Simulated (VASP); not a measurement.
**NbCo3: single point with PBE**

NbCo3:

```xyz
8
Lattice="5.1686 0.0000 0.0000 -2.5843 4.4761 0.0000 0.0000 0.0000 4.1467" Properties=species:S:1:pos:R:3 pbc="T T T"
Nb    2.5843    1.4920    1.0367
Nb    0.0000    2.9841    3.1100
Co    1.2269    0.7084    3.1100
Co    2.5843    3.0594    3.1100
Co   -1.3574    3.7678    1.0367
Co    1.3574    3.7678    1.0367
Co    0.0000    1.4168    1.0367
Co    3.9417    0.7084    3.1100
```

The cell comes from a database or a generator and needn't be the stable form of this composition.

```json
{
 "Program": "VASP 6.6.1",
 "Task": "single point",
 "Functional": "PBE",
 "Potentials or basis": "VASP PAW PBE potentials, release 64 (Nb_sv, Co)",
 "Cutoff": "520 eV",
 "k mesh": "6 × 6 × 4",
 "Occupations": "gaussian, width 0.1 eV",
 "Spin": "no spin polarisation"
}
```

```
Pressure               : -0.6 GPa
Largest force          : 0.007 eV/Å
Band gap on the k mesh : none (metal or under the smearing width)
```

Forces on the atoms (eV/Å):
```
Nb   0.000  0.000  0.000
Nb   0.000  0.000  0.000
Co  -0.006 -0.004  0.000
Co   0.000  0.007  0.000
Co  -0.006  0.004  0.000
Co   0.006  0.004  0.000
Co   0.000 -0.007  0.000
Co   0.006 -0.004  0.000
```

Stress tensor (GPa, compression positive):
```
-0.59  0.00  0.00
 0.00 -0.59  0.00
 0.00  0.00 -0.77
```

Levels at points of the mesh, in eV from the Fermi level:
| k point | band 37 | band 38 | band 39 | band 40 | band 41 | band 42 | band 43 | band 44 |
| --- | --- | --- | --- | --- | --- | --- | --- | --- |
| (0.00, 0.00, 0.00) | -0.63 | -0.48 | 0.26 | 0.42 | 0.42 | 0.95 | 1.53 | 1.53 |
| (0.50, 0.00, 0.00) | -0.74 | -0.68 | -0.53 | -0.53 | 0.08 | 0.34 | 0.93 | 1.27 |
| (0.00, 0.00, 0.50) | 0.01 | 0.01 | 0.34 | 0.34 | 1.19 | 1.19 | 1.19 | 1.19 |
| (0.50, 0.00, 0.50) | -0.53 | -0.53 | -0.48 | -0.48 | 0.18 | 0.18 | 0.90 | 0.90 |

Wall time 2.1 min on 1 thread of Intel(R) Xeon(R) Platinum 8559C (Emerald Rapids), with other jobs on the host, peak memory 0.25 GiB.

Caveat: the k mesh is coarse (spacing up to 0.38 Å⁻¹), so the values aren't converged. Spin polarisation is off, so any magnetic state and its effect on volume and gap are missing.
